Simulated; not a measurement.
The system is TiAu.

```
Au Ti
1.0
     4.61507    0.00000    0.00000
     0.00000    2.95519    0.00000
     0.00000    0.00000    4.94751
Au Ti
2 2
Direct
  0.75000 0.50000 0.67589
  0.25000 0.50000 0.32411
  0.75000 0.00000 0.17981
  0.25000 0.00000 0.82019
```

The cell is a database's computed one.

Base run:

```yaml
Program: an electronic-structure code
Functional: PBEsol
Potentials_or_basis: all-electron LAPW, scalar-relativistic
Cutoff: 229 eV (chosen from the basis error)
Basis_error_allowed: 0.002 eV/atom
k_mesh: 6 × 9 × 6
Occupations: fermi-dirac, width 0.05 eV
Spin: no spin polarisation
```

Its results: pressure -5.9 GPa; largest force 0.330 eV/Å.

Problem. The run is repeated on the same cell with these changes: functional from PBEsol to LDA. What comes out?

Solution. Pressure -10.3 GPa; largest force 0.335 eV/Å.

LDA binds more tightly than PBEsol, so the same cell stands under less pressure.

Wall time of the runs with 4 atoms in the input: PBEsol band structure, 63 s; LDA band structure, 63 s. They ran on 2 threads of Arm Neoverse V1. Each time covers all that its run computed. The hosts were shared with other jobs. The program was a development build.
